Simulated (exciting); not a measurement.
# NbW (Cmmm) in exciting: optical spectrum with LDA-vBH

Aim: the optical spectrum of NbW with LDA-vBH.

Everything below comes from runs of exciting sodium. Logs are shortened: lines on timing, memory, paths and dates and some standing lists are left out, and cuts for length are marked.

## 1. The structure

The structure is orthorhombic, space group Cmmm (No. 65). The conventional cell has a = 3.235 Å, b = 4.547 Å, c = 4.598 Å, α = 90.00°, β = 90.00°, γ = 90.00°. Around W (site symmetry mmm) lie 4 W at 2.79 Å and 4 Nb at 2.81 Å. Around Nb (site symmetry mmm) lie 4 Nb at 2.79 Å and 4 W at 2.81 Å.

The cell comes from a database or a generator and needn't be the stable form of this composition.

## 2. Optical spectrum, LDA-vBH

File input.xml:

```xml
<input>
  <title>NbW</title>
  <structure speciespath="./" tshift="false">
    <crystal scale="1.88972612463">
      <basevect>1.617429250000 -2.273626859200 0.000000000000</basevect>
      <basevect>1.617429250000 2.273626859200 0.000000000000</basevect>
      <basevect>0.000000000000 0.000000000000 4.598494663800</basevect>
    </crystal>
    <species speciesfile="W.xml" rmt="2.3">
      <atom coord="0.500000000000 0.500000000000 0.500000000000"/>
    </species>
    <species speciesfile="Nb.xml" rmt="2.3">
      <atom coord="0.000000000000 0.000000000000 0.000000000000"/>
    </species>
  </structure>
  <groundstate do="fromscratch" ngridk="8 8 5" rgkmax="8" gmaxvr="14" lmaxapw="10" lmaxmat="10" lmaxvr="8" xctype="LDA_vBH" stype="Methfessel-Paxton 1" swidth="0.00183747" nempty="36" ValenceRelativity="iora*" epsengy="1e-05" epspot="1e-05" maxscl="60" outputlevel="normal" vkloff="0.5 0.5 0.5"/>
  <properties>
    <momentummatrix/>
    <dielmat intraband="false" scissor="0.036749" wmax="0.5" wgrid="200" swidth="0.004" tevout="true">
      <epscomp>1 1</epscomp>
      <epscomp>2 2</epscomp>
      <epscomp>3 3</epscomp>
    </dielmat>
  </properties>
</input>
```

Potentials or basis: all-electron LAPW+lo, shipped species files, valence relativity iora*.

Launch:

```bash
> OMP_NUM_THREADS=1 exciting_smp
```

INFO.OUT:

```text
================================================================================
EXCITING SODIUM started
[... 10 lines left out ...]

 Lattice vectors (cartesian) :
      3.0564983085     -4.2965320735      0.0000000000
      3.0564983085      4.2965320735      0.0000000000
      0.0000000000      0.0000000000      8.6898955002

 Reciprocal lattice vectors (cartesian) :
      1.0278404686     -0.7311926456      0.0000000000
      1.0278404686      0.7311926456     -0.0000000000
     -0.0000000000      0.0000000000      0.7230449787

 Unit cell volume                           :     228.2373769432
 Brillouin zone volume                      :       1.0868080275

 Species :    1 (W)
     parameters loaded from                 :    W.xml
     name                                   :    tungsten
     nuclear charge                         :     -74.00000000
     electronic charge                      :      74.00000000
     atomic mass                            :  335119.81910000
     muffin-tin radius                      :       2.30000000
     # of radial points in muffin-tin       :     450

     atomic positions (lattice) :
       1 :   0.50000000  0.50000000  0.50000000

 Species :    2 (Nb)
     parameters loaded from                 :    Nb.xml
     name                                   :    niobium
     nuclear charge                         :     -41.00000000
     electronic charge                      :      41.00000000
     atomic mass                            :  169357.97030000
     muffin-tin radius                      :       2.30000000
     # of radial points in muffin-tin       :     400

     atomic positions (lattice) :
       1 :   0.00000000  0.00000000  0.00000000

 Total number of atoms per unit cell        :       2

 Spin treatment                             :    spin-unpolarised

 Number of Bravais lattice symmetries       :       8
 Number of crystal symmetries               :       8

 k-point grid                               :       8    8    5
 k-point offset :       0.500000  0.500000  0.500000
 Total number of k-points                   :      60
 k-point set is reduced with crystal symmetries

 R^MT_min * |G+k|_max (rgkmax)              :       8.00000000
 Species with R^MT_min                      :       1 (W)
 Maximum |G+k| for APW functions            :       3.47826087
 Maximum |G| for potential and density      :      14.00000000

 G-vector grid sizes                        :      24    24    40
 Total number of G-vectors                  :   10589

 Maximum angular momentum used for
     APW functions                          :      10
     computing H and O matrix elements      :      10
     potential and density                  :       8
     inner part of muffin-tin               :       2

 Total nuclear charge                       :    -115.00000000
 Total electronic charge                    :     115.00000000
 Total core charge                          :      74.00000000
 Total valence charge                       :      41.00000000

 Number of empty states                     :      36
 Total number of valence states             :      57

 Maximum Hamiltonian size                   :     214
 Maximum number of plane-waves              :     174
 Total number of local-orbitals             :      40

 Exchange-correlation type                  :       5
     von Barth-Hedin, J. Phys. C 5, 1629 (1972)

 Smearing scheme                            :    Methfessel-Paxton order 1, Phys. Rev. B 40, 3616 (1989)
 Smearing width                             :       0.00183747

[... 17 lines left out ...]
+ SCF iteration number :    1                                                  +
++++++++++++++++++++++++++++++++++++++++++++++++++++++++++++++++++++++++++++++++
 Total energy                               :    -19958.11100682
 _______________________________________________________________
 Fermi energy                               :         0.47833617
 Kinetic energy                             :     22155.74613902
 Coulomb energy                             :    -41681.49871001
 Exchange energy                            :      -419.04310162
 Correlation energy                         :       -13.31533421

 DOS at Fermi energy (states/Ha/cell)       :       123.87982414

 Electron charges :
     core                                   :        74.00000000
     core leakage                           :         0.00001515
     valence                                :        41.00000000
     interstitial                           :         5.51737564
     charge in muffin-tin spheres :
                  atom     1     W          :        71.43608607
                  atom     2    Nb          :        38.04653829
     total charge in muffin-tins            :       109.48262436
     total charge                           :       115.00000000

++++++++++++++++++++++++++++++++++++++++++++++++++++++++++++++++++++++++++++++++
+ SCF iteration number :    2                                                  +
++++++++++++++++++++++++++++++++++++++++++++++++++++++++++++++++++++++++++++++++
 Total energy                               :    -19958.93778107
 _______________________________________________________________
 Fermi energy                               :         0.46551850
 Kinetic energy                             :     22159.01754587
 Coulomb energy                             :    -41685.41354973
 Exchange energy                            :      -419.22285305
 Correlation energy                         :       -13.31892415

 DOS at Fermi energy (states/Ha/cell)       :        92.26505903

 Electron charges :
     core                                   :        74.00000000
     core leakage                           :         0.00001457
     valence                                :        41.00000000
     interstitial                           :         5.42409482
     charge in muffin-tin spheres :
                  atom     1     W          :        70.94730419
                  atom     2    Nb          :        38.62860099
     total charge in muffin-tins            :       109.57590518
     total charge                           :       115.00000000

 RMS change in effective potential (target) :  0.808700E-01  ( 0.100000E-04)
 Absolute change in total energy   (target) :  0.826774      ( 0.100000E-04)
 Charge distance                   (target) :  0.129577E-01  ( 0.100000E-04)

++++++++++++++++++++++++++++++++++++++++++++++++++++++++++++++++++++++++++++++++
+ SCF iteration number :    3                                                  +
++++++++++++++++++++++++++++++++++++++++++++++++++++++++++++++++++++++++++++++++
 Total energy                               :    -19974.87353706
 _______________________________________________________________
 Fermi energy                               :         0.46285823
 Kinetic energy                             :     22148.34700727
 Coulomb energy                             :    -41690.46041238
 Exchange energy                            :      -419.43741383
 Correlation energy                         :       -13.32271812

 DOS at Fermi energy (states/Ha/cell)       :        81.18446802

 Electron charges :
     core                                   :        74.00000000
     core leakage                           :         0.00001437
     valence                                :        41.00000000
     interstitial                           :         5.36219739
     charge in muffin-tin spheres :
                  atom     1     W          :        71.25984982
                  atom     2    Nb          :        38.37795279
     total charge in muffin-tins            :       109.63780261
     total charge                           :       115.00000000
[... 240 lines left out ...]
 DOS at Fermi energy (states/Ha/cell)       :        60.47912947

 Electron charges :
     core                                   :        74.00000000
     core leakage                           :         0.00001433
     valence                                :        41.00000000
     interstitial                           :         5.25222790
     charge in muffin-tin spheres :
                  atom     1     W          :        71.26735581
                  atom     2    Nb          :        38.48041629
     total charge in muffin-tins            :       109.74777210
     total charge                           :       115.00000000

 RMS change in effective potential (target) :  0.111863E-06  ( 0.100000E-04)
 Absolute change in total energy   (target) :  0.645211E-05  ( 0.100000E-04)
 Charge distance                   (target) :  0.898684E-07  ( 0.100000E-04)

++++++++++++++++++++++++++++++++++++++++++++++++++++++++++++++++++++++++++++++++
+ SCF iteration number :   13                                                  +
++++++++++++++++++++++++++++++++++++++++++++++++++++++++++++++++++++++++++++++++
 Total energy                               :    -19975.02564987
 _______________________________________________________________
 Fermi energy                               :         0.44795784
 Kinetic energy                             :     22146.62234795
 Coulomb energy                             :    -41688.90078557
 Exchange energy                            :      -419.42277338
 Correlation energy                         :       -13.32443887

 DOS at Fermi energy (states/Ha/cell)       :        60.47910728

 Electron charges :
     core                                   :        74.00000000
     core leakage                           :         0.00001433
     valence                                :        41.00000000
     interstitial                           :         5.25222789
     charge in muffin-tin spheres :
                  atom     1     W          :        71.26735628
                  atom     2    Nb          :        38.48041584
     total charge in muffin-tins            :       109.74777211
     total charge                           :       115.00000000

 RMS change in effective potential (target) :  0.207809E-07  ( 0.100000E-04)
 Absolute change in total energy   (target) :  0.965698E-05  ( 0.100000E-04)
 Charge distance                   (target) :  0.221697E-07  ( 0.100000E-04)

++++++++++++++++++++++++++++++++++++++++++++++++++++++++++++++++++++++++++++++++
| Convergency criteria checked for the last 2 iterations                       +
| Convergence targets achieved. Performing final SCF iteration                 +
++++++++++++++++++++++++++++++++++++++++++++++++++++++++++++++++++++++++++++++++
 Total energy                               :    -19975.02564585
 _______________________________________________________________
 Fermi energy                               :         0.44795785
 Kinetic energy                             :     22146.62235045
 Coulomb energy                             :    -41688.90078410
 Exchange energy                            :      -419.42277332
 Correlation energy                         :       -13.32443887

 DOS at Fermi energy (states/Ha/cell)       :        60.47905584

 Electron charges :
     core                                   :        74.00000000
     core leakage                           :         0.00001433
     valence                                :        41.00000000
     interstitial                           :         5.25222784
     charge in muffin-tin spheres :
                  atom     1     W          :        71.26735621
                  atom     2    Nb          :        38.48041595
     total charge in muffin-tins            :       109.74777216
     total charge                           :       115.00000000

++++++++++++++++++++++++++++++++++++++++++++++++++++++++++++++++++++++++++++++++
[... 12 lines left out ...]
| EXCITING SODIUM stopped                                                      =
================================================================================
```

It took 88 s on 1 thread of Arm Neoverse V1, shared host; peak memory 0.44 GiB.

What came out:

```yaml
All_electrons_inside_the_program's_atomic_spheres: W 71.27; Nb 38.48 (radii W 2.3, Nb 2.3 bohr)
```

Dielectric function (mean over the directions given):
```csv
energy (eV),real part,imaginary part
0.27,53.60,1.37
0.68,64.99,6.25
1.16,53.16,114.21
1.63,1.37,62.12
2.04,10.51,22.52
2.52,14.14,20.14
2.99,0.71,22.68
3.47,1.46,23.85
3.88,-3.26,18.66
4.35,0.49,12.62
4.83,7.61,17.35
5.24,0.37,24.90
5.71,-1.46,25.45
6.19,-11.14,17.26
6.67,-10.86,10.81
7.08,-9.70,7.35
7.55,-7.46,5.11
8.03,-5.34,4.26
8.50,-4.38,3.61
8.91,-4.21,3.45
9.39,-3.71,2.75
9.86,-2.74,2.55
10.27,-1.87,1.83
10.75,-0.70,2.67
11.22,-1.07,3.47
11.70,-1.10,2.81
12.11,-3.04,3.00
12.59,-1.14,1.97
13.06,-0.98,2.16
13.54,-1.09,1.88
```

Caveat: the intraband (Drude) term of the metal is left out; the scissor shift is a trial value, not fitted to this crystal; spectra need much finer meshes, so this one isn't converged; independent-particle spectra lack excitons.
